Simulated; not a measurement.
# BW (Cmcm): equation of state

Aim: energy against volume of BW in PBEsol, for its equilibrium volume and stiffness.

All numbers are computed with an electronic-structure code; they aren't measurements. Logs are shortened: lines on timing, memory, paths and dates and some standing lists are left out, and cuts for length are marked.

## 1. The crystal as given

The structure is orthorhombic, space group Cmcm (No. 63). The conventional cell has a = 3.162 Å, b = 8.482 Å, c = 3.095 Å, α = 90.00°, β = 90.00°, γ = 90.00°. W (site symmetry m2m) has 7 B at 2.32 to 2.50 Å as nearest neighbours. Around B (site symmetry m2m) lie 2 B at 1.86 Å.

The cell comes from a database or a generator and needn't be the stable form of this composition.

## 2. Single point, PBEsol, 9.75 Å³/atom (volume scaled by 0.94)

File input.yaml:

```yaml
crystal:
  lattice:
    - [1.5486336156, -4.1545380056, 0.0]
    - [1.5486336156, 4.1545380056, 0.0]
    - [0.0, 0.0, 3.0319429241]
  atoms:
    - { symbol: W, position: [0.14461477, 0.85538523, 0.25] }
    - { symbol: W, position: [0.85538523, 0.14461477, 0.75] }
    - { symbol: B, position: [0.43897816, 0.56102184, 0.25] }
    - { symbol: B, position: [0.56102184, 0.43897816, 0.75] }
hamiltonian:
  xc: pbesol
  pseudopotentials: { kind: paw }
kpoints:
  mp_grid: { grid: [9, 9, 9] }
scf:
  occupations: { method: fermi_dirac, width: 0.05 }
output:
  forces: true
  stress: true
  eigenvalues: true
```

Potentials or basis: built-in PAW.

Started as:

```bash
dft run input.yaml --threads 2 --pin off --max-ram 5632MiB --backend cpu --events-out ev --progress --plain --runs-dir out
```

Output:

```text
Warning: RAYON_NUM_THREADS=2 ignored (pool sized by the plan → 2); use --threads N
Engine: dft, aarch64-unknown-linux-gnu
Pseudopotentials: kind: paw
Pseudopotential: W, paw, valence charge 14, recommended cutoff 420 eV (normal), W.paw
Pseudopotential: B, paw, valence charge 3, recommended cutoff 420 eV (normal), B.paw
Functional definition: PBEsol
  exchange = pbesol_x
  correlation = pbesol_c
Crystal: 4 atoms, lattice volume = 39.014 Å³
Basis set: ecut = 420 eV, 755 PW (Γ), exchange–correlation on 60×60×48 points (8 copies of the dense FFT grid, shifted against one another)
Bands: 21, of which v1, the nominal top of the filled ones, is band 17 counted from 1 (16 counted from 0)
Symmetry: 8 space group operations
Space group: Cmcm (ITA 63), of the structure as read, at distance tolerance 3.4e-5 Å
k-points: 125 of 729
Non-local potential: W, projectors of the file, l = 0: 3, l = 1: 2, l = 2: 2, l = 3: 1
Non-local potential: B, projectors of the file, l = 0: 2, l = 1: 2, l = 2: 1
PAW form: soft (Blöchl's): semilocal exchange-correlation on the pseudo side does not see the compensation charge
PAW frozen core: W, regenerated for the run's functional, and the local potential with it (the file was generated under x = pbe(κ = 0.804, μ = 0.2195149727645171), c = pbe(β = 0.06672455060314922))
PAW frozen core: B, regenerated for the run's functional, and the local potential with it (the file was generated under x = pbe(κ = 0.804, μ = 0.2195149727645171), c = pbe(β = 0.06672455060314922))
PAW one-centre angular grid: W, 590 points (default); XC on 64 Gauss nodes
PAW one-centre angular grid: B, 110 points (default); XC on 64 Gauss nodes
Initial density: superposition of atomic densities (neutral atoms: chi_scale 0, normalization atom), corrected by the library's trained network
Initial wavefunctions: pseudopotential atomic-orbital guess
Functional: x = pbesol(κ = 0.804, μ = 0.12345679012345678), c = pbesol(β = 0.046)
SCF iter   1: F=—  HF=-20820.020790 eV  |F-HF|=—  |Δ(HF+E_count)|=         —  Δρ=7.18e-3  dr2=2.92e-2  ethr=1.77e-3  ⟨swp⟩=5.7  Hψ=12636  notcnv=0
preconditioner: auto → Kerker (q_TF=auto, 2.666 Å⁻¹)  [metal: Δε(μ)=0.023 eV  Ē_g=7.933 eV  σ=0.050 eV  W_gap=0.11  n_scr=12 (ndim 8)  ℏωp=25.2 eV  f_vac=0.000  D(μ)=1.27/eV (n_scr^D=8)]
SCF iter   2: F=—  HF=-20820.014658 eV  |F-HF|=—  |Δ(HF+E_count)|=   6.13e-3  Δρ=3.44e-3  dr2=6.04e-3  ethr=8.59e-5  ⟨swp⟩=1.0  Hψ=3631  notcnv=0  defer=1
SCF iter   3: F=—  HF=-20820.013082 eV  |F-HF|=—  |Δ(HF+E_count)|=   1.58e-3  Δρ=5.19e-4  dr2=8.70e-5  ethr=1.78e-5  ⟨swp⟩=2.0  Hψ=3721  notcnv=0  defer=1
SCF iter   4: F=—  HF=-20820.013063 eV  |F-HF|=—  |Δ(HF+E_count)|=   1.90e-5  Δρ=6.49e-5  dr2=1.29e-6  ethr=2.56e-7  ⟨swp⟩=2.1  Hψ=3893  notcnv=0  defer=1
iter 5 did not close the SCF: its close was put off for the readings that it lacked (scf_convergence_deferred on its scf_iter line)
SCF iter   5: F=-20820.013063 eV  HF=-20820.013063 eV  |F-HF|=6.41e-8  |Δ(HF+E_count)|=   1.41e-7  Δρ=1.18e-5  dr2=8.29e-8  ethr=3.78e-9  ⟨swp⟩=2.0  Hψ=4074  notcnv=0  defer=1
SCF iter   6: F=-20820.013063 eV  HF=-20820.013063 eV  |F-HF|=3.75e-10  |Δ(HF+E_count)|=   1.82e-8  Δρ=1.37e-6  dr2=7.02e-10  ethr=2.44e-10  ⟨swp⟩=3.3  Hψ=9513  notcnv=0
SCF 1 converged in 6 iterations: F = -20820.013063 eV  dr2 = 7.02e-10
SCF converged after 6 iterations
Free energy (F): -20820.013063 eV
Harris-Foulkes:  -20820.013063 eV  (|F-HF|=3.75e-10)
Internal energy: -20820.002194 eV  (E = F + TS)
E sigma→0 (E₀):  -20820.007629 eV
Entropy (-TS):   -0.010869 eV (-2.717 meV/atom)
Fermi energy:    23.153702 eV
--- Per-component energies (eV) ---
  E_band       = -81.754868
  E_kinetic    = 1017.020444
  E_local      = -1205.728545  (includes V_loc(G=0)·N_el)
  E_nonlocal   = 28.272043
  E_hartree    = 451.504321
  E_xc         = -601.663035
  E_vxc        = -562.853624  (∫ρ·V_xc dr)
  E_paw        = -17024.345463  (= ΣΔE_a)
  E_vpaw       = -261.473793  (= ΣTr[D̂ρ^β])
  E_aug_tail   = -0.000155  (compensation charges beyond the density's cutoff)
  E_ewald      = -3485.534810
  E_core_change = 0.473006  (= ΣΔE_core)
  E_smearing   = -0.010869  (= −TS)
  E_closure    = -0.000000  (closes the sum)
  Σ components = -20820.013063   (vs F -20820.013063, Δ=0.00e0)
--- Forces (eV/Å), atoms counted from 1 ---
  atom   1  W      0.00000000    -0.20951266     0.00000000
  atom   2  W      0.00000000     0.20951266     0.00000000
  atom   3  B      0.00000000     0.09215477     0.00000000
  atom   4  B      0.00000000    -0.09215477     0.00000000
  max |Σ_I F_I| component: 0.00e0 eV/Å
--- Stress (GPa, compression-positive) ---
       20.170078       0.000000       0.000000
        0.000000      20.945893       0.000000
        0.000000       0.000000      20.237130
  P = ⅓ Tr σ = 20.4510 GPa (204.510 kbar)
--- Band table (eV; the first three rows and the last of 125) ---
  k-point 0: bands = ["-51.3519", "-51.2116", "-16.1945", "-15.7091", "-15.7045", "-15.4306", "-15.2162", "-15.2004", "8.4634", "13.6526", "17.1512", "17.8885", "18.1570", "18.2889", "20.1203", "21.7347", "22.3576", "23.1372", "24.3958", "24.4203", "25.5210"]
  k-point 1: bands = ["-51.3457", "-51.2138", "-16.1634", "-15.7442", "-15.6913", "-15.4338", "-15.2780", "-15.2232", "8.6890", "13.8687", "16.7217", "17.9912", "18.0734", "18.4308", "19.8597", "21.0993", "22.3345", "23.4004", "24.2909", "24.5018", "25.4286"]
  k-point 2: bands = ["-51.3285", "-51.2209", "-16.0763", "-15.8264", "-15.6551", "-15.4446", "-15.4347", "-15.2921", "9.3271", "14.4142", "15.6840", "17.6472", "18.5268", "18.7597", "19.1535", "19.8234", "22.5632", "24.0645", "24.4779", "24.7707", "25.4954"]
  k-point 124: bands = ["-51.2706", "-51.2597", "-16.2391", "-16.2114", "-15.5663", "-15.4884", "-15.2849", "-15.2581", "11.6760", "12.5631", "16.5586", "17.5252", "18.7639", "18.9667", "19.1109", "19.8577", "21.5008", "22.5504", "22.8709", "23.6414", "25.4857"]
```

Run time: 2.3 s. Hardware: 2 threads of Arm Neoverse V2, shared host; peak memory 0.37 GiB.

Results:

```yaml
Free_energy: -20820.0131 eV
Pressure: 20.5 GPa
Largest_force: 0.210 eV/Å
Band_gap_on_the_k_mesh: none (metal or under the smearing width)
```

Caveat: the PAW data sets come from PBE, with cores solved anew for the run's functional, which leaves a small shift of forces and pressure.

## 3. Single point, PBEsol, 9.96 Å³/atom (volume scaled by 0.96)

Edit input.yaml of step 2 so:

```diff
@@ -2,5 +2,5 @@
   lattice:
-    - [1.5486336156, -4.1545380056, 0.0]
-    - [1.5486336156, 4.1545380056, 0.0]
-    - [0.0, 0.0, 3.0319429241]
+    - [1.5595398454, -4.1837962795, 0.0]
+    - [1.5595398454, 4.1837962795, 0.0]
+    - [0.0, 0.0, 3.0532953384]
   atoms:
@@ -21 +21,5 @@
   eigenvalues: true
+  write_density: true
+  write_potential: true
+  elf: true
+  volumetric_format: npy
```

Potentials or basis: built-in PAW.

Started as:

```bash
dft run input.yaml --threads 2 --pin off --max-ram 5632MiB --backend cpu --events-out ev --progress --plain --runs-dir out
```

Run time: 3.4 s. Hardware: 2 threads of Arm Neoverse V2, shared host; peak memory 0.38 GiB.

Results (log left out):

```
Free energy            : -20820.0954 eV
Pressure               : 11.5 GPa
Largest force          : 0.140 eV/Å
Band gap on the k mesh : none (metal or under the smearing width)
```

Caveat: the PAW data sets come from PBE, with cores solved anew for the run's functional, which leaves a small shift of forces and pressure.

## 4. Single point, PBEsol, 10.17 Å³/atom (volume scaled by 0.98)

Edit input.yaml of step 3 so:

```diff
@@ -2,5 +2,5 @@
   lattice:
-    - [1.5595398454, -4.1837962795, 0.0]
-    - [1.5595398454, 4.1837962795, 0.0]
-    - [0.0, 0.0, 3.0532953384]
+    - [1.5702956325, -4.2126509587, 0.0]
+    - [1.5702956325, 4.2126509587, 0.0]
+    - [0.0, 0.0, 3.074353213]
   atoms:
```

Started as:

```bash
dft run input.yaml --threads 2 --pin off --max-ram 5632MiB --backend cpu --events-out ev --progress --plain --runs-dir out
```

Wall time 3.2 s (2 threads of Arm Neoverse V2, shared host); peak memory 0.38 GiB.

It converged, with:

```
Free energy            : -20820.1336 eV
Pressure               : 3.4 GPa
Largest force          : 0.075 eV/Å
Band gap on the k mesh : none (metal or under the smearing width)
```

Caveat: the PAW data sets come from PBE, with cores solved anew for the run's functional, which leaves a small shift of forces and pressure.

## 5. Single point, PBEsol, 10.38 Å³/atom

Edit input.yaml of step 4 so:

```diff
@@ -2,5 +2,5 @@
   lattice:
-    - [1.5702956325, -4.2126509587, 0.0]
-    - [1.5702956325, 4.2126509587, 0.0]
-    - [0.0, 0.0, 3.074353213]
+    - [1.58090606, -4.24111568, 0.0]
+    - [1.58090606, 4.24111568, 0.0]
+    - [0.0, 0.0, 3.0951265]
   atoms:
@@ -21,5 +21 @@
   eigenvalues: true
-  write_density: true
-  write_potential: true
-  elf: true
-  volumetric_format: npy
```

Potentials or basis: built-in PAW.

Started as:

```bash
dft run input.yaml --threads 2 --pin off --max-ram 5632MiB --backend cpu --events-out ev --progress --plain --runs-dir out
```

Output:

```text
Warning: RAYON_NUM_THREADS=2 ignored (pool sized by the plan → 2); use --threads N
[... 7 set-up lines as earlier in the session ...]
Crystal: 4 atoms, lattice volume = 41.504 Å³
Basis set: ecut = 420 eV, 813 PW (Γ), exchange–correlation on 64×64×48 points (8 copies of the dense FFT grid, shifted against one another)
Bands: 21, of which v1, the nominal top of the filled ones, is band 17 counted from 1 (16 counted from 0)
[... 1 set-up line as earlier in the session ...]
Space group: Cmcm (ITA 63), of the structure as read, at distance tolerance 3.5e-5 Å
k-points: 125 of 729
[... 10 set-up lines as earlier in the session ...]
SCF iter   1: F=—  HF=-20820.140490 eV  |F-HF|=—  |Δ(HF+E_count)|=         —  Δρ=7.03e-3  dr2=3.22e-2  ethr=1.77e-3  ⟨swp⟩=5.7  Hψ=12481  notcnv=0
preconditioner: auto → Kerker (q_TF=auto, 2.639 Å⁻¹)  [metal: Δε(μ)=0.045 eV  Ē_g=7.486 eV  σ=0.050 eV  W_gap=0.22  n_scr=12 (ndim 8)  ℏωp=24.5 eV  f_vac=0.000  D(μ)=1.41/eV (n_scr^D=8)]
SCF iter   2: F=—  HF=-20820.133756 eV  |F-HF|=—  |Δ(HF+E_count)|=   6.73e-3  Δρ=3.30e-3  dr2=6.41e-3  ethr=9.48e-5  ⟨swp⟩=1.1  Hψ=3634  notcnv=0
SCF iter   3: F=—  HF=-20820.132115 eV  |F-HF|=—  |Δ(HF+E_count)|=   1.64e-3  Δρ=5.24e-4  dr2=1.01e-4  ethr=1.88e-5  ⟨swp⟩=2.0  Hψ=3713  notcnv=0
SCF iter   4: F=—  HF=-20820.132095 eV  |F-HF|=—  |Δ(HF+E_count)|=   1.93e-5  Δρ=6.49e-5  dr2=1.36e-6  ethr=2.96e-7  ⟨swp⟩=2.1  Hψ=3950  notcnv=0
SCF iter   5: F=—  HF=-20820.132093 eV  |F-HF|=—  |Δ(HF+E_count)|=   1.95e-6  Δρ=1.10e-5  dr2=9.06e-8  ethr=4.00e-9  ⟨swp⟩=2.0  Hψ=3909  notcnv=0
SCF iter   6: F=-20820.132093 eV  HF=-20820.132093 eV  |F-HF|=2.55e-10  |Δ(HF+E_count)|=   1.84e-8  Δρ=1.56e-6  dr2=7.25e-10  ethr=2.67e-10  ⟨swp⟩=3.2  Hψ=9639  notcnv=0
SCF 1 converged in 6 iterations: F = -20820.132093 eV  dr2 = 7.25e-10
SCF converged after 6 iterations
Free energy (F): -20820.132093 eV
Harris-Foulkes:  -20820.132093 eV  (|F-HF|=2.55e-10)
Internal energy: -20820.120190 eV  (E = F + TS)
E sigma→0 (E₀):  -20820.126142 eV
Entropy (-TS):   -0.011903 eV (-2.976 meV/atom)
Fermi energy:    21.641459 eV
--- Per-component energies (eV) ---
  E_band       = -128.718947
  E_kinetic    = 1006.388147
  E_local      = -1293.075488  (includes V_loc(G=0)·N_el)
  E_nonlocal   = 27.393279
  E_hartree    = 474.732922
  E_xc         = -598.098746
  E_vxc        = -558.259311  (∫ρ·V_xc dr)
  E_paw        = -17023.551696  (= ΣΔE_a)
  E_vpaw       = -260.631439  (= ΣTr[D̂ρ^β])
  E_aug_tail   = -0.000132  (compensation charges beyond the density's cutoff)
  E_ewald      = -3414.381481
  E_core_change = 0.473006  (= ΣΔE_core)
  E_smearing   = -0.011903  (= −TS)
  E_closure    = -0.000000  (closes the sum)
  Σ components = -20820.132093   (vs F -20820.132093, Δ=0.00e0)
--- Forces (eV/Å), atoms counted from 1 ---
  atom   1  W      0.00000000    -0.01397147     0.00000000
  atom   2  W      0.00000000     0.01397147     0.00000000
  atom   3  B      0.00000000     0.03747339     0.00000000
  atom   4  B      0.00000000    -0.03747339     0.00000000
  max |Σ_I F_I| component: 0.00e0 eV/Å
--- Stress (GPa, compression-positive) ---
       -3.882066       0.000000       0.000000
        0.000000      -3.759367       0.000000
        0.000000       0.000000      -3.964816
  P = ⅓ Tr σ = -3.8687 GPa (-38.687 kbar)
--- Band table (eV; the first three rows and the last of 125) ---
  k-point 0: bands = ["-52.9218", "-52.8158", "-17.6198", "-17.2340", "-17.2299", "-17.0066", "-16.8277", "-16.8117", "7.4305", "12.6205", "16.0830", "16.5638", "16.9198", "17.0717", "18.7832", "20.3125", "20.8942", "21.6065", "22.7788", "22.7791", "23.8563"]
  k-point 1: bands = ["-52.9171", "-52.8175", "-17.5945", "-17.2573", "-17.2233", "-17.0095", "-16.8765", "-16.8302", "7.6421", "12.8198", "15.5971", "16.7312", "16.7743", "17.2548", "18.5500", "19.7291", "20.8748", "21.8482", "22.6849", "22.8584", "23.7742"]
  k-point 2: bands = ["-52.9043", "-52.8230", "-17.5236", "-17.3215", "-17.1939", "-17.0192", "-17.0007", "-16.8861", "8.2450", "13.3127", "14.5373", "16.4725", "17.1385", "17.5718", "17.9162", "18.5473", "21.1001", "22.4605", "22.8539", "23.1124", "23.8314"]
  k-point 124: bands = ["-52.8607", "-52.8525", "-17.6528", "-17.6303", "-17.1208", "-17.0575", "-16.8817", "-16.8603", "10.5734", "11.4916", "15.1401", "16.1356", "17.5385", "17.7378", "17.9029", "18.6088", "20.1198", "21.0927", "21.4254", "22.1457", "23.7800"]
```

Run time: 2.3 s. Hardware: 2 threads of Arm Neoverse V2, shared host; peak memory 0.38 GiB.

Results:

```
Free energy            : -20820.1321 eV
Pressure               : -3.9 GPa
Largest force          : 0.037 eV/Å
Band gap on the k mesh : none (metal or under the smearing width)
```

Caveat: the PAW data sets come from PBE, with cores solved anew for the run's functional, which leaves a small shift of forces and pressure.

## 6. Single point, PBEsol, 10.58 Å³/atom (volume scaled by 1.02)

Edit input.yaml of step 5 so:

```diff
@@ -2,5 +2,5 @@
   lattice:
-    - [1.58090606, -4.24111568, 0.0]
-    - [1.58090606, 4.24111568, 0.0]
-    - [0.0, 0.0, 3.0951265]
+    - [1.5913759417, -4.2692033574, 0.0]
+    - [1.5913759417, 4.2692033574, 0.0]
+    - [0.0, 0.0, 3.1156246239]
   atoms:
```

Potentials or basis: built-in PAW.

Started as:

```bash
dft run input.yaml --threads 2 --pin off --max-ram 5632MiB --backend cpu --events-out ev --progress --plain --runs-dir out
```

Run time: 2.4 s. Hardware: 2 threads of Arm Neoverse V2, shared host; peak memory 0.38 GiB.

Results (log left out):

```yaml
Free_energy: -20820.0948 eV
Pressure: -10.4 GPa
Largest_force: 0.043 eV/Å
Band_gap_on_the_k_mesh: none (metal or under the smearing width)
```

Caveat: the PAW data sets come from PBE, with cores solved anew for the run's functional, which leaves a small shift of forces and pressure.

## 7. Single point, PBEsol, 10.79 Å³/atom (volume scaled by 1.04)

Edit input.yaml of step 6 so:

```diff
@@ -2,5 +2,5 @@
   lattice:
-    - [1.5913759417, -4.2692033574, 0.0]
-    - [1.5913759417, 4.2692033574, 0.0]
-    - [0.0, 0.0, 3.1156246239]
+    - [1.6017098412, -4.2969262339, 0.0]
+    - [1.6017098412, 4.2969262339, 0.0]
+    - [0.0, 0.0, 3.1358565195]
   atoms:
```

Started as:

```bash
dft run input.yaml --threads 2 --pin off --max-ram 5632MiB --backend cpu --events-out ev --progress --plain --runs-dir out
```

It took 3.1 s on 2 threads of Arm Neoverse V2, shared host; peak memory 0.38 GiB.

It converged, with:

| Property | Result |
| --- | --- |
| Free energy | -20820.0252 eV |
| Pressure | -16.3 GPa |
| Largest force | 0.097 eV/Å |
| Band gap on the k mesh | none (metal or under the smearing width) |

Caveat: the PAW data sets come from PBE, with cores solved anew for the run's functional, which leaves a small shift of forces and pressure.

## 8. Single point, PBEsol, 11.00 Å³/atom (volume scaled by 1.06)

Edit input.yaml of step 7 so:

```diff
@@ -2,5 +2,5 @@
   lattice:
-    - [1.6017098412, -4.2969262339, 0.0]
-    - [1.6017098412, 4.2969262339, 0.0]
-    - [0.0, 0.0, 3.1358565195]
+    - [1.6119120898, -4.3242959287, 0.0]
+    - [1.6119120898, 4.3242959287, 0.0]
+    - [0.0, 0.0, 3.1558306664]
   atoms:
```

Started as:

```bash
dft run input.yaml --threads 2 --pin off --max-ram 5632MiB --backend cpu --events-out ev --progress --plain --runs-dir out
```

Run time: 2.8 s. Hardware: 2 threads of Arm Neoverse V2, shared host; peak memory 0.38 GiB.

The run converged. Its results:

| Item | Value |
| --- | --- |
| Free energy | -20819.9265 eV |
| Pressure | -21.7 GPa |
| Largest force | 0.147 eV/Å |
| Band gap on the k mesh | none (metal or under the smearing width) |

Caveat: the PAW data sets come from PBE, with cores solved anew for the run's functional, which leaves a small shift of forces and pressure.

## 9. Equation of state, PBEsol

Potentials or basis: built-in PAW.

This step only gathers the single runs of the series.

Results:

```yaml
Equilibrium_volume: 10.26 Å³/atom
Bulk_modulus_at_fixed_shape_and_positions: 361 GPa
Pressure_derivative_of_the_bulk_modulus: 4.2
```

Energy against volume, from the lowest point:
```tsv
volume (Å³/atom)	energy (meV/atom)
9.754	30.13
9.961	9.55
10.169	0.00
10.376	0.38
10.584	9.71
10.791	27.10
10.999	51.77
```

Caveat: the cell was scaled at fixed shape and fractional positions, which overstates the stiffness of a crystal with free parameters, most of all of layers and chains.
